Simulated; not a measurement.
# AlBiO3: Field gradients at the nuclei

The cell is a COD entry, ions relaxed with PBE at fixed cell.

Space group R3c:H (No. 161); a = 5.3755, c = 13.3933 Å, γ = 120.00°.

| site | Wyckoff | site symmetry | x | y | z |
| --- | --- | --- | --- | --- | --- |
| Al | 6a | 3. | 0.0000 | 0.0000 | 0.7788 |
| Bi | 6a | 3. | 0.0000 | 0.0000 | 0.0059 |
| O | 18b | 1 | 0.6767 | 0.8839 | 0.3729 |

One atom of each set is listed; the run and its k-mesh use a cell of 10 atoms with edges of 5.44, 5.44, 5.44 Å.

The numbers come from a DFT calculation (PBE, plane waves and PAW, scalar-relativistic, 420 eV cutoff, Γ-centred 4×4×4 k-points, Fermi–Dirac smearing 0.02 eV).

C_Q = eQV_zz/h, which is 24.18 MHz for Q = 1 b and V_zz = 10²¹ V/m²; η = (V_xx − V_yy)/V_zz.

27Al: I = 5/2, Q = 146.6 mb; ²⁰⁹Bi: I = 9/2, Q = -516.0 mb; 17O: I = 5/2, Q = -25.58 mb. Quadrupole moments are those of Pyykkö's year-2017 table.

(1) What field gradients does the calculation give at each kind of site?

## Answers

(1) 

```csv
site,atoms,first shell,V_zz (10²¹ V/m²),η,C_Q (MHz)
Al,2,6 O at 1.89–1.98 Å,0.30,0.00,1.05
Bi,2,6 O at 2.34–2.48 Å,-17.50,0.00,218
O,6,"2 Al at 1.89–1.98 Å, 2 Bi at 2.34–2.48 Å; also 2 Bi at 2.97–3.13 Å",-2.21,0.11,1.37
```

An axis of threefold or higher order runs through Al and Bi, so V_zz lies along it and η is zero.

Spin–orbit coupling is left out, which by the program's warning shifts gradients at and beside heavy atoms such as Bi by some per cent, and by up to a factor of two.

The relaxation (6 steps) took 35 s of wall time (35 s of CPU time) and 0.44 GiB at its peak, on 1 thread of Arm Neoverse V1 (aarch64; 8 cores open to the job, memory cap 3.0 GiB, no GPU), a shared host with a load of 0.2 a core.
